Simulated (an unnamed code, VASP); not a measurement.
TePt: VASP beside the unnamed code

File INCAR:

```
SYSTEM = TePt
PREC = Accurate
ENCUT = 500
EDIFF = 1E-6
ISMEAR = 0
SIGMA = 0.1
LREAL = .FALSE.
LASPH = .TRUE.
NELM = 60
ALGO = Normal
ISIF = 2
LWAVE = .FALSE.
LCHARG = .TRUE.
GGA = PE
LELF = .TRUE.
LVHAR = .TRUE.
NBANDS = 24
```

File KPOINTS:

```
regular mesh
0
G
  8 8 8
  0 0 0
```

POSCAR

```
TePt
1.0
    1.9815661262      1.1440577364      6.6610334788
   -1.9815661262      1.1440577364      6.6610334788
    0.0000000000     -2.2881154728      6.6610334788
Pt Te
2 2
Direct
    0.1296666667      0.1296666667      0.1296666667
    0.8703333333      0.8703333333      0.8703333333
    0.4020000000      0.4020000000      0.4020000000
    0.5980000000      0.5980000000      0.5980000000
```

File input.yaml:

```yaml
crystal:
  lattice:
    - [1.9815661262, 1.1440577364, 6.6610334788]
    - [-1.9815661262, 1.1440577364, 6.6610334788]
    - [0.0, -2.2881154728, 6.6610334788]
  atoms:
    - { symbol: Pt, position: [0.1296666667, 0.1296666667, 0.1296666667] }
    - { symbol: Pt, position: [0.8703333333, 0.8703333333, 0.8703333333] }
    - { symbol: Te, position: [0.402, 0.402, 0.402] }
    - { symbol: Te, position: [0.598, 0.598, 0.598] }
hamiltonian:
  xc: pbe
  pseudopotentials: { kind: paw }
kpoints:
  mp_grid: { grid: [8, 8, 8] }
scf:
  occupations: { method: gaussian, width: 0.1 }
output:
  forces: true
  stress: true
  eigenvalues: true
  write_density: true
  write_potential: true
  elf: true
  volumetric_format: npy
```

Alike in both runs: task single point; functional PBE; k mesh 8 × 8 × 8; occupations gaussian, width 0.1 eV; no spin polarisation.

```csv
,VASP,unnamed code
version,VASP 6.6.1,unnamed code
potentials or method,"VASP PAW PBE potentials, release 64 (Pt, Te)",unnamed-code PAW
plane-wave cutoff (eV),500,420
valence electrons in the cell,32,68
```

|  | VASP | unnamed code | unnamed code less VASP |
| --- | --- | --- | --- |
| gap on the k mesh at the Fermi level (eV) | none | none | - |
| pressure (GPa) | 4.7 | 5.0 | +0.29 |
| largest component of the traceless stress (GPa) | 0.76 | 0.82 | +0.062 |
| rms of the force components (eV/Å) | 0.153 | 0.163 | +0.0105 |

Atom by atom the forces differ by 0.010 eV/Å (rms over components). A gap of «none» marks a metal or a gap that the smearing closes. With one functional, cell and mesh, what is left measures potentials, basis and numerics. The two sets of potentials don't hold the same shells in valence.

The runs have no spin-orbit coupling, so splittings on Pt, Te are missing.

Run times:

- unnamed code: 4.4 s of wall time on 2 threads of an Intel Xeon 6975P-C (Granite Rapids), started by `dft run input.yaml --threads 2 --pin off --max-ram 5632MiB --backend cpu --events-out ev --progress --plain --runs-dir out`.

Each run was timed once on a shared host, so it is rough. A time includes anything else that the run computed. The unnamed code was a development build.
